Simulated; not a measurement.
# GaSb (F-43m): relaxation of cell and atoms with PBEsol

Aim: the relaxation of cell and atoms of GaSb with PBEsol.

Program: an electronic-structure code. These are calculated values, not measurements. Logs are shortened: lines on timing, memory, paths and dates and some standing lists are left out, and cuts for length are marked.

**1. The structure**

The structure is cubic, space group F-43m (No. 216). The conventional cell has a = 6.118 Å, b = 6.118 Å, c = 6.118 Å, α = 90.00°, β = 90.00°, γ = 90.00°. Around Sb (site symmetry -43m) lie 4 Ga at 2.65 Å. Ga (site symmetry -43m) is surrounded by 4 Sb at 2.65 Å.

**2. Relaxation of cell and atoms, PBEsol, target pressure 30 GPa, at which the enthalpy is minimised**

Contents of input.yaml:

```yaml
crystal:
  lattice:
    - [0.0, 3.059, 3.059]
    - [3.059, 0.0, 3.059]
    - [3.059, 3.059, 0.0]
  atoms:
    - { symbol: Sb, position: [0.75, 0.75, 0.75] }
    - { symbol: Ga, position: [0.0, 0.0, 0.0] }
kpoints:
  mp_grid: { grid: [8, 8, 8] }
scf:
  occupations: { method: fermi_dirac, width: 0.05 }
hamiltonian:
  xc: pbesol
  pseudopotentials: { kind: all_electron, lapw: { basis_error: 0.001 } }
output:
  forces: true
  stress: true
relax:
  f_tol: 0.01
  max_steps: 60
  cell: { p_target: 30 }
```

Potentials or basis: all-electron LAPW, scalar-relativistic.

Command:

```sh
$ dft run input.yaml --threads 1 --pin off --max-ram 3072MiB --backend cpu --events-out ev --progress --plain --runs-dir out
```

What it wrote:

```text
Warning: RAYON_NUM_THREADS=1 ignored (pool sized by the plan → 1); use --threads N
The last accepted step is kept in <dir> (removed where the run ends without a failure and the disk answers)
LAPW: plane waves up to 8.875 Å⁻¹, error target 1.0e-3 eV per atom; small_component_spin mean_spin; Ga in spheres of 1.260 Å, 21 of its electrons in bands, Dirac shells []; Sb in spheres of 1.309 Å, 23 of its electrons in bands, Dirac shells [] (how accurate: hamiltonian.pseudopotentials.lapw.basis_error, Limitations)
Engine: dft, x86_64-unknown-linux-gnu
Pseudopotentials: kind: all_electron
Pseudopotential: Sb, LAPW, valence charge 23, lapw/all_electron/scalar/gaussian/Sb, Koelling and Harmon's equation, gaussian nucleus
Pseudopotential: Ga, LAPW, valence charge 21, lapw/all_electron/scalar/gaussian/Ga, Koelling and Harmon's equation, gaussian nucleus
Functional definition: PBEsol
  exchange = pbesol_x
  correlation = pbesol_c
Crystal: 2 atoms, lattice volume = 57.249 Å³
Basis set: ecut = 300.0968418531941 eV, 645 PW (Γ), exchange–correlation at level 2
Bands: 27, of which v1, the nominal top of the filled ones, is band 22 counted from 1 (21 counted from 0)
Symmetry: 24 space group operations
Space group: F-43m (ITA 216), of the structure as read, at distance tolerance 3.9e-5 Å
k-points: 29 of 512 (time reversal used)
Non-local potential: Sb, projectors of the file, none
Non-local potential: Ga, projectors of the file, none
Initial density: superposition of atomic densities (chi_scale 0.1, normalization cell, long waves kept (reshape's long-wave potential 0.00 eV rms))
Initial wavefunctions: plane waves of lowest kinetic energy (no species holds an atomic orbital)
Functional: x = pbesol(κ = 0.804, μ = 0.12345679012345678), c = pbesol(β = 0.046)
iter 1 solved again at ethr=6.30e-4 eV; its pass at ethr=1.00e-1 eV (dr2=2.77e-1 eV) is discarded
SCF iter   1: F=—  HF=-229152.188273 eV  |F-HF|=—  |Δ(HF+E_count)|=         —  Δρ=2.13e-2  dr2=2.80e-1  ethr=6.30e-4  ⟨swp⟩=2.8  Hψ=5056  notcnv=0
preconditioner: auto → none  [insulator: Δε(μ)=0.397 eV  Ē_g=15.044 eV  σ=0.050 eV  W_gap=0.53  n_scr=14 (ndim 8)  ℏωp=20.8 eV  f_vac=0.124  D(μ)=0.05/eV (n_scr^D=0)  ε∞_Penn≈2.9]
SCF iter   2: F=—  HF=-229152.115257 eV  |F-HF|=—  |Δ(HF+E_count)|=   7.30e-2  Δρ=9.50e-3  dr2=5.42e-2  ethr=6.30e-4  ⟨swp⟩=2.0  Hψ=2320  notcnv=0
iter 3 solved again at ethr=1.17e-5 eV; its pass at ethr=1.23e-4 eV (dr2=5.15e-3 eV) is discarded
SCF iter   3: F=—  HF=-229152.109248 eV  |F-HF|=—  |Δ(HF+E_count)|=   6.01e-3  Δρ=2.85e-3  dr2=5.17e-3  ethr=1.17e-5  ⟨swp⟩=2.0  Hψ=3916  notcnv=0
SCF iter   4: F=—  HF=-229152.099768 eV  |F-HF|=—  |Δ(HF+E_count)|=   9.48e-3  Δρ=4.24e-4  dr2=6.74e-5  ethr=1.17e-5  ⟨swp⟩=2.0  Hψ=2182  notcnv=0
SCF iter   5: F=—  HF=-229152.099815 eV  |F-HF|=—  |Δ(HF+E_count)|=         —  Δρ=7.32e-5  dr2=2.25e-6  ethr=1.53e-7  ⟨swp⟩=3.0  Hψ=2262  notcnv=0
the basis was enlarged: its passes take 127.6 KiB over the memory plan, 1 of 1 planned eigensolver slots
SCF iter   6: F=-229152.099818 eV  HF=-229152.099818 eV  |F-HF|=7.26e-8  |Δ(HF+E_count)|=   2.60e-6  Δρ=1.09e-5  dr2=6.19e-8  ethr=5.11e-9  ⟨swp⟩=3.0  Hψ=2294  notcnv=0
SCF 1 converged in 6 iterations: F = -229152.099818 eV  dr2 = 6.19e-8
relax step   1: F+E_penalty+E_count = -229152.09981814 eV  Δ(F+E_penalty+E_count) = +0.000e0 eV  max|allowed force component| = 7.806e-18 eV/Å  Δτ_max = 0.0000 Å  P = -0.148 GPa  Ω = 57.249 Å³  (6 SCF iters, accepted)
Crystal: 2 atoms, lattice volume = 49.278 Å³
Basis set: ecut = 331.64395486615786 eV, 645 PW (Γ), exchange–correlation at level 2
Initial density: handed on by an earlier stage of this run
Initial wavefunctions: those handed on with the density
iter 1 solved again at ethr=7.69e-6 eV; its pass at ethr=1.00e-1 eV (dr2=3.38e-3 eV) is discarded
SCF iter   1: F=—  HF=-229151.874410 eV  |F-HF|=—  |Δ(HF+E_count)|=         —  Δρ=1.86e-3  dr2=3.61e-3  ethr=7.69e-6  ⟨swp⟩=4.1  Hψ=4298  notcnv=0
preconditioner: auto → none  [insulator: Δε(μ)=0.582 eV  Ē_g=22.482 eV  σ=0.050 eV  W_gap=0.99  n_scr=14 (ndim 8)  ℏωp=28.0 eV  f_vac=0.137  D(μ)=0.00/eV (n_scr^D=0)  ε∞_Penn≈2.6]
SCF iter   2: F=—  HF=-229151.873963 eV  |F-HF|=—  |Δ(HF+E_count)|=   4.47e-4  Δρ=8.02e-4  dr2=6.04e-4  ethr=7.69e-6  ⟨swp⟩=2.0  Hψ=2160  notcnv=0
iter 3 solved again at ethr=6.62e-8 eV; its pass at ethr=1.37e-6 eV (dr2=2.91e-5 eV) is discarded
SCF iter   3: F=—  HF=-229151.874129 eV  |F-HF|=—  |Δ(HF+E_count)|=   1.66e-4  Δρ=2.47e-4  dr2=2.92e-5  ethr=6.62e-8  ⟨swp⟩=2.0  Hψ=3776  notcnv=0
SCF iter   4: F=—  HF=-229151.874093 eV  |F-HF|=—  |Δ(HF+E_count)|=   3.58e-5  Δρ=1.07e-4  dr2=5.66e-6  ethr=6.62e-8  ⟨swp⟩=2.9  Hψ=2240  notcnv=0
SCF iter   5: F=—  HF=-229151.874096 eV  |F-HF|=—  |Δ(HF+E_count)|=   2.44e-6  Δρ=3.17e-5  dr2=4.19e-7  ethr=1.29e-8  ⟨swp⟩=3.0  Hψ=2233  notcnv=0
SCF iter   6: F=-229151.874096 eV  HF=-229151.874096 eV  |F-HF|=1.56e-8  |Δ(HF+E_count)|=   4.19e-7  Δρ=6.46e-6  dr2=1.55e-8  ethr=9.52e-10  ⟨swp⟩=3.0  Hψ=2256  notcnv=0
SCF 2 converged in 6 iterations: F = -229151.874096 eV  dr2 = 1.55e-8
relax step   2: F+E_penalty+E_count = -229151.87409634 eV  Δ(F+E_penalty+E_count) = +2.257e-1 eV  max|allowed force component| = 8.168e-18 eV/Å  Δτ_max = 0.0000 Å  P = +10.716 GPa  Ω = 49.278 Å³  (6 SCF iters, accepted)
Crystal: 2 atoms, lattice volume = 42.083 Å³
Basis set: ecut = 368.4401953369838 eV, 645 PW (Γ), exchange–correlation at level 2
iter 1 solved again at ethr=7.81e-6 eV; its pass at ethr=1.00e-1 eV (dr2=3.44e-3 eV) is discarded
SCF iter   1: F=—  HF=-229150.973243 eV  |F-HF|=—  |Δ(HF+E_count)|=         —  Δρ=2.37e-3  dr2=3.63e-3  ethr=7.81e-6  ⟨swp⟩=4.1  Hψ=4329  notcnv=0
preconditioner: auto → none  [insulator: Δε(μ)=0.215 eV  Ē_g=23.328 eV  σ=0.050 eV  W_gap=0.78  n_scr=14 (ndim 8)  ℏωp=30.3 eV  f_vac=0.089  D(μ)=0.07/eV (n_scr^D=0)  ε∞_Penn≈2.7]
SCF iter   2: F=—  HF=-229150.972748 eV  |F-HF|=—  |Δ(HF+E_count)|=   4.95e-4  Δρ=1.12e-3  dr2=7.58e-4  ethr=7.81e-6  ⟨swp⟩=2.0  Hψ=2130  notcnv=0
SCF iter   3: F=—  HF=-229150.972900 eV  |F-HF|=—  |Δ(HF+E_count)|=   1.51e-4  Δρ=4.60e-4  dr2=7.92e-5  ethr=1.72e-6  ⟨swp⟩=2.1  Hψ=2133  notcnv=0
iter 4 solved again at ethr=1.62e-8 eV; its pass at ethr=1.80e-7 eV (dr2=7.13e-6 eV) is discarded
SCF iter   4: F=—  HF=-229150.972861 eV  |F-HF|=—  |Δ(HF+E_count)|=   3.82e-5  Δρ=1.44e-4  dr2=7.14e-6  ethr=1.62e-8  ⟨swp⟩=2.0  Hψ=3761  notcnv=0
SCF iter   5: F=—  HF=-229150.972865 eV  |F-HF|=—  |Δ(HF+E_count)|=   4.00e-6  Δρ=2.95e-5  dr2=3.05e-7  ethr=1.62e-8  ⟨swp⟩=3.0  Hψ=2193  notcnv=0
SCF iter   6: F=-229150.972866 eV  HF=-229150.972866 eV  |F-HF|=8.53e-9  |Δ(HF+E_count)|=   1.45e-7  Δρ=6.21e-6  dr2=1.10e-8  ethr=6.93e-10  ⟨swp⟩=3.0  Hψ=2216  notcnv=0
SCF 3 converged in 6 iterations: F = -229150.972866 eV  dr2 = 1.10e-8
relax step   3: F+E_penalty+E_count = -229150.97286559 eV  Δ(F+E_penalty+E_count) = +9.012e-1 eV  max|allowed force component| = 5.349e-18 eV/Å  Δτ_max = 0.0000 Å  P = +32.077 GPa  Ω = 42.083 Å³  (6 SCF iters, accepted)
Crystal: 2 atoms, lattice volume = 42.689 Å³
Basis set: ecut = 364.9469816155954 eV, 645 PW (Γ), exchange–correlation at level 2
iter 1 solved again at ethr=5.26e-8 eV; its pass at ethr=1.00e-1 eV (dr2=2.32e-5 eV) is discarded
SCF iter   1: F=—  HF=-229151.089379 eV  |F-HF|=—  |Δ(HF+E_count)|=         —  Δρ=2.11e-4  dr2=2.45e-5  ethr=5.26e-8  ⟨swp⟩=4.2  Hψ=4426  notcnv=0
preconditioner: auto → none  [insulator: Δε(μ)=0.258 eV  Ē_g=23.269 eV  σ=0.050 eV  W_gap=0.85  n_scr=14 (ndim 8)  ℏωp=30.1 eV  f_vac=0.110  D(μ)=0.05/eV (n_scr^D=0)  ε∞_Penn≈2.7]
SCF iter   2: F=—  HF=-229151.089377 eV  |F-HF|=—  |Δ(HF+E_count)|=   2.02e-6  Δρ=1.03e-4  dr2=6.03e-6  ethr=5.26e-8  ⟨swp⟩=2.1  Hψ=2134  notcnv=0
SCF iter   3: F=—  HF=-229151.089378 eV  |F-HF|=—  |Δ(HF+E_count)|=   1.13e-6  Δρ=4.86e-5  dr2=9.24e-7  ethr=1.37e-8  ⟨swp⟩=2.1  Hψ=2134  notcnv=0
iter 4 solved again at ethr=1.32e-10 eV; its pass at ethr=2.10e-9 eV (dr2=5.82e-8 eV) is discarded
SCF iter   4: F=-229151.089378 eV  HF=-229151.089378 eV  |F-HF|=9.11e-9  |Δ(HF+E_count)|=   1.34e-7  Δρ=1.21e-5  dr2=5.82e-8  ethr=1.32e-10  ⟨swp⟩=2.0  Hψ=3785  notcnv=0
SCF 4 converged in 4 iterations: F = -229151.089378 eV  dr2 = 5.82e-8
relax step   4: F+E_penalty+E_count = -229151.08937797 eV  Δ(F+E_penalty+E_count) = -1.165e-1 eV  max|allowed force component| = 5.349e-18 eV/Å  Δτ_max = 0.0000 Å  P = +29.592 GPa  Ω = 42.689 Å³  (4 SCF iters, accepted)
Crystal: 2 atoms, lattice volume = 42.588 Å³
Basis set: ecut = 365.52160106225 eV, 645 PW (Γ), exchange–correlation at level 2
iter 1 solved again at ethr=2.20e-9 eV; its pass at ethr=1.00e-1 eV (dr2=9.68e-7 eV) is discarded
SCF iter   1: F=—  HF=-229151.070667 eV  |F-HF|=—  |Δ(HF+E_count)|=         —  Δρ=2.48e-5  dr2=3.79e-7  ethr=2.20e-9  ⟨swp⟩=4.9  Hψ=4336  notcnv=0
preconditioner: auto → none  [insulator: Δε(μ)=0.251 eV  Ē_g=23.280 eV  σ=0.050 eV  W_gap=0.84  n_scr=14 (ndim 8)  ℏωp=30.1 eV  f_vac=0.108  D(μ)=0.05/eV (n_scr^D=0)  ε∞_Penn≈2.7]
SCF iter   2: F=—  HF=-229151.070667 eV  |F-HF|=—  |Δ(HF+E_count)|=   2.05e-7  Δρ=1.26e-5  dr2=1.11e-7  ethr=8.61e-10  ⟨swp⟩=2.0  Hψ=2131  notcnv=0
SCF iter   3: F=-229151.070667 eV  HF=-229151.070667 eV  |F-HF|=1.40e-8  |Δ(HF+E_count)|=   3.79e-8  Δρ=6.28e-6  dr2=1.78e-8  ethr=2.53e-10  ⟨swp⟩=2.0  Hψ=2130  notcnv=0
SCF 5 converged in 3 iterations: F = -229151.070667 eV  dr2 = 1.78e-8
relax step   5: F+E_penalty+E_count = -229151.07066666 eV  Δ(F+E_penalty+E_count) = +1.871e-2 eV  max|allowed force component| = 7.517e-18 eV/Å  Δτ_max = 0.0000 Å  P = +29.994 GPa  Ω = 42.588 Å³  (3 SCF iters, accepted)
iter 1 solved again at ethr=4.03e-11 eV; its pass at ethr=1.00e-1 eV (dr2=1.77e-8 eV) is discarded
SCF iter   1: F=—  HF=-229151.070666 eV  |F-HF|=—  |Δ(HF+E_count)|=         —  Δρ=6.29e-6  dr2=1.78e-8  ethr=4.03e-11  ⟨swp⟩=3.2  Hψ=3802  notcnv=0
SCF iter   2: F=-229151.070666 eV  HF=-229151.070666 eV  |F-HF|=3.32e-9  |Δ(HF+E_count)|=  6.40e-10  Δρ=3.44e-6  dr2=6.55e-9  ethr=4.03e-11  ⟨swp⟩=2.1  Hψ=2135  notcnv=0
SCF 6 converged in 2 iterations: F = -229151.070666 eV  dr2 = 6.55e-9
relax step   6: F+E_penalty+E_count = -229151.07066644 eV  Δ(F+E_penalty+E_count) = +2.205e-7 eV  max|allowed force component| = 6.939e-18 eV/Å  Δτ_max = 0.0000 Å  P = +29.994 GPa  Ω = 42.588 Å³  stress off target by 6.12e-3 GPa  SCF on the basis re-selected at this cell (its energy is not comparable with the rows above)  (2 SCF iters)
basis re-selected at this cell: Δ(F+E_penalty+E_count) = +2.205e-7 eV, ΔP = +0.000 GPa vs the last step (what re-selecting the basis moved, after the strain that the cell walked since its last selection, with what the two solves' SCF thresholds leave and, on support functions, any second-order correction that the steps lacked; it is no measure of the basis error at this ecutwfc). This SCF's stress stands 6.12e-3 GPa from its target on what of the cell is left free (relax.cell.stress_tol is 5.00e-2 GPa) and its largest allowed force component is 6.94e-18 eV/Å (relax.f_tol is 1.00e-2 eV/Å): within both
SCF converged after 2 iterations
Free energy (F): -229151.070666 eV
Harris-Foulkes:  -229151.070666 eV  (|F-HF|=3.32e-9)
Internal energy: -229151.070180 eV  (E = F + TS)
E sigma→0 (E₀):  -229151.070423 eV
Entropy (-TS):   -0.000486 eV (-0.243 meV/atom)
Fermi energy:    14.995139 eV
--- Per-component energies (eV) ---
  E_band       = -1580.160829
  E_kinetic    = 239692.932428
  E_xc         = -6590.430542
  E_electrostatic = -462253.572067  (all electrons and nuclei)
  E_smearing   = -0.000486  (= −TS)
  E_closure    = 0.000000  (closes the sum)
  E_atoms      = -229143.970572  (free atoms, spherical and without spin; not in F)
  Σ components = -229151.070666   (vs F -229151.070666, Δ=0.00e0)
  Basis errors (estimates in eV, not in F): energy 6.1e-4 per atom: plane waves 5.8e-4 (3.4e-4 summed), levels above the bands 2.3e-52, relativity 1.1e-8, radial functions 3.3e-5, core shells 2.0e-6; eigenvalues (radial functions only) 7.1e-7; not estimated: angular momenta, meshes, grids; target (lapw.basis_error) 1.0e-3; muffin-tin radii Ga 1.142 Å, Sb 1.186 Å
--- Forces (eV/Å), atoms counted from 1 ---
  atom   1  Sb    -0.00000000     0.00000000    -0.00000000
  atom   2  Ga    -0.00000000    -0.00000000     0.00000000
  max |Σ_I F_I| component: 9.40e-18 eV/Å
--- Stress (GPa, compression-positive) ---
       29.993875      -0.000000      -0.000000
       -0.000000      29.993875      -0.000000
       -0.000000      -0.000000      29.993875
  P = ⅓ Tr σ = 29.9939 GPa (299.939 kbar)
--- Relaxed structure (5 steps of the walk, 5 accepted, 1 SCFs on fresh bases) ---
  F+E_penalty+E_count = -229151.07066644 eV   max|allowed force component| = 6.939e-18 eV/Å   (the final SCF, on the basis selected at the relaxed cell)
  cell:  # Å, volume = 42.5884 Å³
    - [2.0377230930556624e-33, 2.7717475085619183, 2.7717475085619183]
    - [2.7717475085619183, -1.1211034815520512e-33, 2.7717475085619183]
    - [2.7717475085619183, 2.7717475085619183, -1.2347725918773023e-37]
  atoms:
    - { symbol: Sb, position: [0.7499999999999999, 0.7499999999999999, 0.7499999999999999] }
    - { symbol: Ga, position: [6.505811079438194e-34, -1.0283378802982952e-33, -2.728243355893436e-34] }
```

Run time: 2 min. Hardware: 1 thread of Intel Xeon at 2.50GHz (Skylake/Cascade Lake), shared host; peak memory 0.38 GiB.

What came out:

| Quantity | Value |
| --- | --- |
| Free energy | -229151.0707 eV |
| Relaxed volume | 21.29 Å³/atom |
| Relaxed cell | a = 3.920 Å, b = 3.920 Å, c = 3.920 Å, α = 60.00°, β = 60.00°, γ = 60.00° |
| Space group after relaxing (to 0.05 Å) | F-43m (No. 216) |
| Energy change on relaxing (the enthalpy is what falls) | +514.6 meV/atom |
| Ionic steps | 6 |
| Pressure after relaxing | 30.0 GPa |

The path:
| step | energy change (eV) | largest force (eV/Å) | volume (Å³) |
| --- | --- | --- | --- |
| 1 | 0.0000 | 0.0000 | 57.25 |
| 2 | 0.2257 | 0.0000 | 49.28 |
| 3 | 1.1270 | 0.0000 | 42.08 |
| 4 | 1.0104 | 0.0000 | 42.69 |
| 5 | 1.0292 | 0.0000 | 42.59 |
| 6 | 1.0292 | 0.0000 | 42.59 |

Final structure:
```xyz
2
Lattice="0.0000 2.7717 2.7717 2.7717 0.0000 2.7717 2.7717 2.7717 0.0000" Properties=species:S:1:pos:R:3 pbc="T T T"
Sb    4.1576    4.1576    4.1576
Ga    0.0000    0.0000    0.0000
```

Caveat: the volume moved by over 15 %. Spin-orbit coupling is left out, which matters for the levels of Sb.
